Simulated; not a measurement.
Crystal: ThSi2.

```
Th Si
1.0
     3.98500    0.00000    0.00000
    -1.99250    3.45111    0.00000
     0.00000    0.00000    4.22000
Th Si
1 2
Direct
  0.00000 0.00000 0.00000
  0.66667 0.33333 0.50000
  0.33333 0.66667 0.50000
```

- Program: an electronic-structure code
- Task: relaxation of cell and atoms
- Functional: PBE
- Potentials or basis: built-in PAW
- Cutoff: 420 eV (not typed: the program's choice for these potentials)
- k mesh: 8 × 8 × 6
- Occupations: fermi-dirac, width 0.05 eV
- Spin: no spin polarisation

At the start: volume 19.35 Å³/atom.

Q: How do energy, volume and symmetry change on relaxing?

A: It ends after 5 steps and the volume is 20.45 Å³/atom (+5.7 %); space group P6/mmm (No. 191, to 0.05 Å).

The path:
```
step  energy change (eV)  largest force (eV/Å)  volume (Å³)
   1              0.0000                0.0000        58.04
   2             -0.0752                0.0000        61.89
   3             -0.1064                0.0000        61.28
   4             -0.1064                0.0000        61.34
   5             -0.1072                0.0000        61.34
```

Final structure:
```cif
data_structure
_symmetry_space_group_name_H-M 'P 1'
_symmetry_Int_Tables_number 1
_cell_length_a 4.1285
_cell_length_b 4.1285
_cell_length_c 4.1558
_cell_angle_alpha 90.000
_cell_angle_beta 90.000
_cell_angle_gamma 120.000
_cell_volume 61.34
loop_
_atom_site_label
_atom_site_type_symbol
_atom_site_fract_x
_atom_site_fract_y
_atom_site_fract_z
_atom_site_occupancy
Th1 Th 0.00000 0.00000 0.00000 1
Si1 Si 0.66667 0.33333 0.50000 1
Si2 Si 0.33333 0.66667 0.50000 1
```

Caveat: the plane-wave basis is chosen anew once the cell has moved, so the energies of steps on either side of that aren't comparable.

Time and hardware: the PBE cell relaxation behind this (3 atoms in its input) needed 7.2 s of wall time on 2 threads of Arm Neoverse V2, with a peak memory of 0.37 GiB. The command was `dft run input.yaml --threads 2 --pin off --max-ram 5632MiB --backend cpu --events-out ev --progress --plain --runs-dir out`. The host was shared with other jobs. The program was a development build.
